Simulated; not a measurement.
# A series in volume scale on MgPd

All results are calculated. Periodic Kohn-Sham DFT of a crystal at fixed atoms, scaled to volume_scale times the given cell; pressure positive in compression, energy less spherical unpolarised free atoms, largest_vzz the field gradient of largest size among the nuclei.

The cell before it is scaled or strained (space group Pm-3m, No. 221):
```
MgPd
1.0
      3.1600     0.0000     0.0000
      0.0000     3.1600     0.0000
      0.0000     0.0000     3.1600
Mg Pd
1 1
Direct
  0.00000 0.00000 0.00000
  0.50000 0.50000 0.50000
```

Settings of every row: method frozen-core PAW; functional PBE; relativity scalar; k mesh 12x12x12; filling fermi-dirac; smearing width 0.03 eV; wave cutoff 420 eV; paw set soft_2.

Atom start moment: 0 on all atoms.

| row | volume scale | V (Å³/atom) | pressure (GPa) |
| --- | --- | --- | --- |
| 1 | 0.95 | 14.988 | 8.467 |
| 2 | 0.975 | 15.383 | 5.24 |
| 3 | 1 | 15.777 | 2.424 |
| 4 | 1.025 | 16.172 | ? |
| 5 | 1.05 | 16.566 | -2.173 |

Question: what pressure should row 4 give?

Worked fit of pressure. Take u = (V_r/V)^(2/3) − 1 with V_r = 15.58 Å³ an atom, which is twice the finite (Eulerian) strain; such expansions in the strain, on which the Birch-Murnaghan equation of state is built, carry the rest volume and the bulk modulus. The shown rows have u = 0.02616, 0.00852, -0.00834, -0.04008. Least squares give pressure = 3.7845 + 167.002 × u + 458.19 × u² GPa; a straight line predicts inner rows, each left out in turn, worse (root mean square 0.31 against 0.0012 GPa). The rows lie off it by 0.000, -0.001, 0.000, 0.000. The pressure vanishes at u = -0.0243, or V = 16.17 Å³ an atom, and there the bulk modulus at fixed shape and fractions is B = −V dP/dV = (2/3)(1 + u) dP/du = 94.2 GPa. The withheld row has u = -0.02456, so the fit gives 3.7845 + 167.002 × (-0.02456) + 458.19 × (-0.02456)² = -0.041 GPa.

The calculation gave -0.031 GPa. The fit lies 0.010 GPa (32 % of the value, 0.094 % of the column's range) below it; its largest miss of a shown row is 0.001 GPa.

Time and hardware: 5 timed runs behind this (inputs of 2 atoms) needed 3.2 to 9.4 s of wall time each (median 3.2 s), on one thread (processor not recorded). The program was a development build.
